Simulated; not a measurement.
# LaHg2: frames of a relaxation, Hg_La+La_Hg, charge +0, atoms relaxed at the host's cell

Level of theory: PBEsol, no spin polarisation, scalar-relativistic; plane waves to 420 eV (PAW set soft_2), k-mesh 3×3×2 shifted by half a step.

Positions in Å and forces in eV/Å; free energies count from the last frame.

```
27
Lattice="0.000 8.656 0.000 -7.497 -4.328 0.000 0.000 0.000 10.471" Properties=species:S:1:pos:R:3:forces:R:3 pbc="T T T" step=1 dE=1.059eV
Hg    0.024    0.044    3.456   -0.096    0.021   -0.141
La    0.000    0.000    6.980   -0.058    0.048   -0.412
La    0.000    0.000    0.000   -0.153    0.144    0.102
La   -2.499    4.328    3.490    0.269    0.034    0.479
La   -2.499    4.328    6.980    0.040    0.093   -0.134
La   -2.499    4.328    0.000    0.196    0.156   -0.432
La   -4.998    0.000    3.490    0.213   -0.214    0.373
La   -4.998    0.000    6.980    0.051   -0.072   -0.122
La   -4.998    0.000    0.000   -0.084   -0.195   -0.331
La   -4.922    2.889    1.746   -1.039    0.226    0.432
Hg   -5.008    2.916    5.235    0.109   -0.075    0.116
Hg   -4.998    2.885    8.726    0.006   -0.007   -0.079
Hg   -7.504   -1.452    1.755    0.229   -0.144   -0.015
Hg   -7.504   -1.449    5.235   -0.002   -0.026    0.035
Hg   -7.497   -1.443    8.726   -0.004   -0.007   -0.024
Hg   -2.470   -1.432    1.718    0.080    0.152    0.034
Hg   -2.431   -1.422    5.224   -0.137   -0.118    0.015
Hg   -2.499   -1.443    8.726    0.006    0.014   -0.016
Hg   -2.476    1.450    1.685    0.900   -0.673    0.224
Hg   -2.450    1.425    5.204   -0.119    0.031   -0.074
Hg   -2.499    1.443    8.725   -0.021    0.017    0.095
Hg   -4.951    5.795    1.712   -0.339    0.675   -0.001
Hg   -5.052    5.771    5.258    0.245    0.020   -0.115
Hg   -4.998    5.771    8.725    0.005   -0.021    0.039
Hg   -7.536    1.447    1.726   -0.165   -0.130    0.011
Hg   -7.448    1.462    5.239   -0.157    0.040   -0.091
Hg   -7.497    1.443    8.725    0.024    0.011    0.030
```

```
27
Lattice="0.000 8.656 0.000 -7.497 -4.328 0.000 0.000 0.000 10.471" Properties=species:S:1:pos:R:3:forces:R:3 pbc="T T T" step=3 dE=0.520eV
Hg   -0.069    0.078    3.427   -0.189    0.095   -0.021
La   -0.007    0.011    6.847    0.045   -0.025   -0.040
La   -0.043    0.035    0.003    0.104   -0.061   -0.051
La   -2.416    4.332    3.602    0.019   -0.018   -0.099
La   -2.460    4.358    6.941    0.013   -0.007    0.025
La   -2.484    4.346   -0.088   -0.070   -0.037    0.033
La   -4.947   -0.066    3.601   -0.005    0.017   -0.055
La   -4.989   -0.039    6.939   -0.019    0.005    0.025
La   -5.004   -0.007   -0.088    0.021    0.099   -0.015
La   -5.082    2.936    2.067    0.189    0.052    0.438
Hg   -4.972    2.881    5.365    0.027   -0.028    0.183
Hg   -4.998    2.893    8.716   -0.003    0.006   -0.011
Hg   -7.480   -1.463    1.730   -0.108    0.080   -0.051
Hg   -7.475   -1.470    5.247    0.042   -0.001    0.052
Hg   -7.494   -1.448    8.684   -0.005   -0.015   -0.013
Hg   -2.467   -1.424    1.713   -0.023   -0.086   -0.041
Hg   -2.450   -1.443    5.236    0.017    0.005    0.056
Hg   -2.487   -1.430    8.692    0.013    0.013   -0.010
Hg   -2.419    1.398    1.793   -0.293    0.243    0.062
Hg   -2.460    1.425    5.180    0.004    0.008   -0.061
Hg   -2.502    1.453    8.734   -0.023    0.013   -0.030
Hg   -4.993    5.915    1.681    0.179   -0.211   -0.095
Hg   -4.995    5.729    5.180   -0.032   -0.068   -0.077
Hg   -4.998    5.757    8.703   -0.010   -0.043   -0.005
Hg   -7.583    1.388    1.695    0.006   -0.101   -0.113
Hg   -7.449    1.478    5.169    0.065    0.034   -0.081
Hg   -7.478    1.462    8.699    0.035    0.032   -0.007
```

```
27
Lattice="0.000 8.656 0.000 -7.497 -4.328 0.000 0.000 0.000 10.471" Properties=species:S:1:pos:R:3:forces:R:3 pbc="T T T" step=9 dE=0.000eV
Hg   -0.412    0.247    3.369    0.001   -0.001    0.002
La   -0.010    0.016    6.813    0.002   -0.002   -0.008
La    0.030   -0.007   -0.001   -0.003    0.002   -0.012
La   -2.282    4.408    3.524    0.001   -0.002   -0.004
La   -2.393    4.383    6.941   -0.002   -0.001    0.000
La   -2.506    4.314   -0.065   -0.001   -0.001   -0.005
La   -4.949   -0.211    3.523    0.001   -0.003   -0.002
La   -4.983   -0.104    6.940    0.000    0.003    0.000
La   -4.980    0.028   -0.066   -0.002    0.000    0.001
La   -5.210    3.017    2.764    0.005   -0.002    0.010
Hg   -4.910    2.845    5.826   -0.015    0.010   -0.013
Hg   -4.978    2.884    8.789   -0.009    0.005    0.011
Hg   -7.495   -1.506    1.559    0.000    0.008    0.008
Hg   -7.456   -1.460    5.335   -0.005   -0.001    0.011
Hg   -7.480   -1.465    8.666    0.004    0.004    0.000
Hg   -2.434   -1.398    1.558   -0.008   -0.003    0.008
Hg   -2.455   -1.454    5.336   -0.002    0.006    0.011
Hg   -2.463   -1.431    8.666    0.000   -0.005    0.000
Hg   -2.638    1.533    1.685    0.000    0.000   -0.008
Hg   -2.521    1.466    5.077    0.023   -0.013   -0.001
Hg   -2.485    1.445    8.694   -0.001    0.000   -0.004
Hg   -4.931    5.780    1.581    0.008    0.003    0.001
Hg   -5.010    5.610    4.955    0.001    0.007   -0.006
Hg   -4.977    5.748    8.733    0.001   -0.003    0.002
Hg   -7.463    1.395    1.579    0.003   -0.007    0.003
Hg   -7.354    1.550    4.957   -0.007   -0.007   -0.007
Hg   -7.457    1.451    8.732    0.004    0.001    0.003
```

Wall times: PBEsol single point (27 atoms), 3.2 s; PBEsol cell relaxation (3 atoms), 3.8 s; PBEsol relaxation (27 atoms), 2.6 min. They ran on 8 threads of AMD EPYC 9R45 (Zen 5). Launch command: `dft run input.yaml --threads 8 --pin off --max-ram 14336MiB --backend cpu --events-out ev --progress --plain --runs-dir out`. This isn't a like-for-like benchmark. The machines were shared, so the times are rough. The program was a development build.
